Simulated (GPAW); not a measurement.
Runs of GPAW 26.7.0 on SnS2 (Berndtite-2T). It takes space group P-3m1 (No. 164, trigonal). The conventional cell has a = 3.639 Å, b = 3.639 Å, c = 5.868 Å, α = 90.00°, β = 90.00°, γ = 120.00°. Around Sn (site symmetry -3m) lie 6 S at 2.56 Å. S (site symmetry 3m) is surrounded by 3 Sn at 2.56 Å. 

```tsv
task	level	potentials or basis	spin	cell	k mesh	cutoff (eV)	smearing	maxiter	exx fraction	band path	band points	optimizer	mesh quality	gap on the mesh (eV)	pressure (GPa)	largest force (eV/Å)
hybrid scf	SCAN0	GPAW PAW data sets (gpaw-data 1.2.1), pw	off	as given	4 × 4 × 2	500	fermi-dirac 0.001 eV	40	0.25	-	-	-	coarse	3.29	-	-
band structure	PBE	GPAW PAW data sets (gpaw-data 1.2.1), pw	off	as given	8 × 8 × 5	600	fermi-dirac 0.05 eV	150	-	GMKGALHA,LM,KH	60	-	not flagged	1.47	4.0	0.22
relaxation of cell and atoms	PBE	GPAW PAW data sets (gpaw-data 1.2.1), pw	off	relaxed	8 × 8 × 5	600	fermi-dirac 0.05 eV	150	-	-	-	BFGS	not flagged	1.55	0.0	-
single point	PBE	GPAW PAW data sets (gpaw-data 1.2.1), pw	off	as given	7 × 7 × 4	500	fermi-dirac 0.05 eV	80	-	-	-	-	not flagged	1.47	3.7	0.22
hybrid scf	r2SCAN50	GPAW PAW data sets (gpaw-data 1.2.1), pw	off	as given	4 × 4 × 2	500	fermi-dirac 0.001 eV	40	0.5	-	-	-	coarse	4.87	-	-
band structure	LDA	the program's PAW data sets (release 1.2.1) made for this functional, pw	off	as given	8 × 8 × 5	600	fermi-dirac 0.05 eV	150	-	GMKGALHA,LM,KH	60	-	not flagged	(b)	-1.0	0.04
band structure	revTPSS	GPAW PAW data sets (gpaw-data 1.2.1), pw	SOC, no magnetisation	as given	6 × 6 × 3	600	fermi-dirac 0.05 eV	150	-	GMKGALHA,LM,KH	60	-	not flagged	1.53	(a)	0.11
single point	PBE	GPAW PAW data sets (gpaw-data 1.2.1), pw	off	as given	8 × 8 × 5	600	gaussian 0.011 eV	150	-	-	-	-	not flagged	1.47	4.0	0.22
```

Q: Fill in the values left out.

A: (a) 2.0; (b) 1.29.

Caveats: some runs use coarse meshes; spin-orbit coupling is left out, which moves the levels of the heavy elements (some runs); this functional lacks dispersion, which binds the layers, so the pressure and a relaxed spacing across them are unreliable (some runs); the PAW data sets were made with another functional, which shifts forces and pressure a little (some runs); an odd mesh through Γ misses points on the zone boundary, where band edges often lie (some runs); exact exchange converges slowly with the k mesh, and this mesh is small (some runs); the scaled meta-GGA exchange is a class typed in the script (some runs); the real-space grid changes only in steps as the cell moves (some runs).

A k mesh can miss the band edges, and rows without SOC leave out spin-orbit coupling on Sn.

Cost: 8 timed runs behind this (inputs of 3 atoms) took 18 s to 45 min of wall time each (median 2.3 min), on one thread of Arm Neoverse V1 or Arm Neoverse V2. Of these: PBE single point (2 runs), 18 to 36 s each; LDA band structure, 76 s; PBE band structure, 79 s; revTPSS band structure, 3.2 min; PBE cell relaxation, 8.4 min. This isn't a like-for-like benchmark. The hosts were shared with other jobs, which can slow a run.
